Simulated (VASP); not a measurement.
Wanted: the native input for a VASP 6.6.1 run.

```yaml
Task: relaxation of cell and atoms
Functional: PBE
Potentials_or_basis: VASP PAW PBE potentials, release 54 (Sc_sv, S)
Cutoff: 600 eV
k_mesh: 9 × 9 × 9
Occupations: fermi-dirac, width 0.05 eV
Spin: no spin polarisation
Further_INCAR_settings: ALGO = Normal; EDIFF = 1e-07; IBRION = 2; EDIFFG = -0.01; NSW = 40; ISIF = 3
```

The structure of ScS lies in POSCAR:

```
ScS
1.0
    0.0000000000      2.5830000000      2.5830000000
    2.5830000000      0.0000000000      2.5830000000
    2.5830000000      2.5830000000      0.0000000000
Sc S
1 1
Direct
    0.5000000000      0.5000000000      0.5000000000
    0.0000000000      0.0000000000      0.0000000000
```

These files were run (other wordings do the same):

INCAR

```
SYSTEM = ScS
ALGO = Normal
EDIFF = 1E-7
EDIFFG = -0.01
ENCUT = 600
GGA = PE
IBRION = 2
ISIF = 3
ISMEAR = -1
LASPH = .True.
LCHARG = .False.
LREAL = .False.
LWAVE = .False.
NELM = 100
NSW = 40
PREC = Accurate
SIGMA = 0.05
```

KPOINTS

```
k-points
0
Gamma
  9 9 9
  0 0 0
```

Potentials or basis: VASP PAW PBE potentials, release 54 (Sc_sv, S).

The run is started by

```sh
$ cat potpaw_PBE.54/Sc_sv/POTCAR potpaw_PBE.54/S/POTCAR > POTCAR
$ mpirun -np 1 vasp_std > vasp.out
```

It gave:

| Quantity | Value |
| --- | --- |
| Relaxed volume | 17.80 Å³/atom |
| Relaxed cell | a = 3.693 Å, b = 3.693 Å, c = 3.693 Å, α = 60.00°, β = 60.00°, γ = 60.00° |
| Space group after relaxing (to 0.05 Å) | Fm-3m (No. 225) |
| Energy gained by relaxing | 5.9 meV/atom |
| Ionic steps | 3 |
| Pressure after relaxing | 0.0 GPa |
| Band gap on the k mesh | none (metal or under the smearing width) |

Wall time 23 s on 1 thread of Intel(R) Xeon(R) 6975P-C (Granite Rapids) (shared host), peak memory 0.18 GiB.
